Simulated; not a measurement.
Crystal: GaGeTe.

```
CELL_PARAMETERS angstrom
2.03608 1.17553 12.00491
-2.03608 1.17553 12.00491
0.00000 -2.35107 12.00491
ATOMIC_POSITIONS crystal
Te 0.88637 0.88637 0.88637
Te 0.11363 0.11363 0.11363
Ge 0.67776 0.67776 0.67776
Ge 0.32224 0.32224 0.32224
Ga 0.74541 0.74541 0.74541
Ga 0.25459 0.25459 0.25459
```

The cell is a database's computed one.

Base run:

| Item | Value |
| --- | --- |
| Program | unnamed code |
| Functional | PBE |
| Potentials or basis | built-in PAW |
| Cutoff | 420 eV (not typed: the program's choice for these potentials) |
| k mesh | 6 × 6 × 6 |
| Occupations | fermi-dirac, width 0.05 eV |
| Spin | spin-orbit coupling, no magnetisation |

Its results: band gap on the k mesh 0.20 eV, direct; pressure 1.9 GPa; largest force 0.219 eV/Å.

Question: The run is repeated on the same cell with these changes: functional from PBE to LDA. What comes out?

Answer: Band gap on the k mesh 0.03 eV, direct; pressure -2.0 GPa; largest force 0.125 eV/Å.

LDA binds more tightly than PBE, so the same cell stands under less pressure.

Caveats: the PAW data sets come from PBE, with cores solved anew for the run's functional, which leaves a small shift of forces and pressure (some runs).

Wall-clock times with 6 atoms in the input: LDA band structure with spin-orbit coupling, 3.2 min; PBE band structure with spin-orbit coupling, 3.4 min. They ran on 2 threads of Intel Xeon 6975P-C (Granite Rapids). Each time covers all that its run computed. The hosts were shared, so the times are rough. The program was a development build.
